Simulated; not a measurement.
**All-electron card of Cu₃Pt**

```yaml
crystal:
  lattice:
    - [3.71000, 0.00000, 0.00000]
    - [0.00000, 3.71000, 0.00000]
    - [0.00000, 0.00000, 3.71000]
  atoms:
    - { symbol: Cu, position: [0.00000, 0.50000, 0.50000] }
    - { symbol: Cu, position: [0.50000, 0.00000, 0.50000] }
    - { symbol: Cu, position: [0.50000, 0.50000, 0.00000] }
    - { symbol: Pt, position: [0.00000, 0.00000, 0.00000] }
```

Atom numbers follow the list: Cu1, Cu2, Cu3, Pt4.

The cell is COD entry 5910117, as deposited and not checked against the literature; nothing was relaxed. It differs from other determinations.

Spin polarisation is left out, and whether a magnetic state lies lower isn't shown here.

No spin–orbit coupling, which matters for the heavy atoms here.

Methods: DFT, PBE, all-electron LAPW, scalar-relativistic; DFT, PBE, PAW with the program's default frozen-core files, scalar-relativistic.

For LAPW: a Γ-centred 11×11×11 k mesh, Fermi–Dirac smearing of 0.05 eV, basis error target 1 meV/atom, no spin polarisation. PAW takes a cutoff of 420 eV at this cell. The runs share mesh, smearing and spin set-up. Values come from LAPW unless marked.

* Density of states at the Fermi level (0.2 eV bin): 2.28 states/eV per cell
* Pressure at this cell: 2.53 GPa
* Volume per atom: 86.2 bohr³

Task: Give the computed value. Band gap.

Result: none: with an odd electron count and no spin polarisation the bands can't all be full, a metal in this set-up (spin order or a larger cell could open a gap).

Task: Predict this quantity. Löwdin charges (with 0.55 e of the cell spilling out of the atomic basis, so their sizes and signs hang on that basis).

Result: Cu1 0.28, Pt4 -0.28 e.

Task: Give the computed value. Bader charges (from the PAW run).

Result: Cu1 +0.21, Pt4 -0.62 e.

Timing: of two timed runs behind this (inputs of 4 atoms), the shorter took 58 s of wall time and the longer 3.2 min, on one thread (processor not recorded). The program was a development build.
